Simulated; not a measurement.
AlGa3N4: frozen normal mode

These are results of an electronic-structure code, DFT PBEsol, scalar-relativistic, plane waves, PAW, not measurements. The runs took a 420 eV cutoff, a Γ-centred 6×6×6 mesh and Gaussian smearing (0.05 eV). No spin polarisation. Energies are free energies at this smearing, counted from the undisturbed cell; pressure is positive in compression.

Reference structure (relaxed at this level; it needn't be the usual structure):

```
Al Ga N
1.0
     4.46763    0.00000    0.00000
     0.00000    4.46763    0.00000
     0.00000    0.00000    4.46763
Al Ga N
1 3 4
Direct
  0.00000 0.00000 0.00000
  0.50000 0.50000 0.00000
  0.50000 0.00000 0.50000
  0.00000 0.50000 0.50000
  0.75503 0.75503 0.24497
  0.75503 0.24497 0.75503
  0.24497 0.75503 0.75503
  0.24497 0.24497 0.24497
```

A zone-centre mode of this cell is frozen in: each atom moves by x times its row below, so x is the largest displacement.
```
atom ux uy uz
 Al1   0.000   0.000   0.000
 Ga2   0.000   0.000   0.000
 Ga3   0.000   0.000   0.000
 Ga4   0.000   0.000   0.000
  N5  -0.577  -0.577   0.577
  N6  -0.577   0.577  -0.577
  N7   0.577  -0.577  -0.577
  N8   0.577   0.577   0.577
```

Task: Over the sampled range (-0.3000 to 0.3000), is the undisturbed cell the lowest point?

Result: Yes, every other sampled point lies higher. The harmonic wavenumber of this mode is 692 cm⁻¹ (no LO–TO term).

Task: Does the gap on the k-mesh survive along the scan?

Result: It is 2.29 eV in the undisturbed cell and stays between 1.44 and 2.34 eV.

The scan:

```csv
x (Å),ΔE (meV/cell)
-0.3000,6104.0
-0.2250,3144.5
-0.1500,1287.4
-0.0750,298.0
0.0000,0.0
0.0750,258.8
0.1500,970.3
0.2250,2053.4
0.2625,2713.8
0.3000,3444.3
```

Cost: 10 of the runs behind this (PBEsol single point; inputs of 8 atoms) took 2.9 to 7.3 s of wall time each (median 3.1 s), on 2 threads of AMD EPYC 7R43 (Zen 3) or Arm Neoverse N1. Launch command: `dft run input.yaml --threads 2 --pin off --max-ram 5120MiB --backend cpu --events-out ev --progress --plain --runs-dir out`. The hosts were shared, so the times are rough. The program was a development build.
